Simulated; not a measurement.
Crystal: BaAs2Pd2.

```xyz
5
Lattice="4.3761 0.0000 0.0000 0.0000 4.3761 0.0000 0.0000 0.0000 5.7855" Properties=species:S:1:pos:R:3 pbc="T T T"
Ba    0.0000    0.0000    0.0000
Pd    0.0000    2.1881    2.8927
Pd    2.1881    0.0000    2.8927
As    2.1881    2.1881    1.5927
As    2.1881    2.1881    4.1928
```

The cell is a database's computed one.

| Item | Value |
| --- | --- |
| Program | unnamed code |
| Task | relaxation of cell and atoms |
| Functional | PBE |
| Dispersion | D3(BJ) |
| Potentials or basis | built-in PAW |
| Cutoff | 420 eV (not typed: the program's choice for these potentials) |
| k mesh | 6 × 6 × 5 |
| Occupations | fermi-dirac, width 0.05 eV |
| Spin | no spin polarisation |

At the start: volume 22.16 Å³/atom.

**Question.** How do energy, volume and symmetry change on relaxing?

**Answer.** It ends after 5 steps and the volume is 21.21 Å³/atom (-4.3 %); space group P4/mmm (No. 123, to 0.05 Å).

Step by step:
```csv
step,energy change (eV),largest force (eV/Å),volume (Å³)
1,0.0000,0.6235,110.80
2,-0.0679,0.2195,105.68
3,-0.0724,0.0289,106.44
4,-0.0729,0.0016,106.07
5,-0.0718,0.0014,106.07
```

Final structure:
```
Ba Pd As
1.0
     4.34389    0.00000    0.00000
     0.00000    4.34389    0.00000
     0.00000    0.00000    5.62103
Ba Pd As
1 2 2
Direct
  0.00000 0.00000 0.00000
  0.00000 0.50000 0.50000
  0.50000 0.00000 0.50000
  0.50000 0.50000 0.25737
  0.50000 0.50000 0.74263
```

Caveat: the plane-wave basis is chosen anew once the cell has moved, so the energies of steps on either side of that aren't comparable.

Cost: the PBE+D3(BJ) cell relaxation behind this (5 atoms in its input) took 13 s (wall time) on 2 threads of Intel Xeon 6975P-C (Granite Rapids), with a peak memory of 0.53 GiB. Launch command: `dft run input.yaml --threads 2 --pin off --max-ram 5632MiB --backend cpu --events-out ev --progress --plain --runs-dir out`. The host was shared, and the program was a development build.
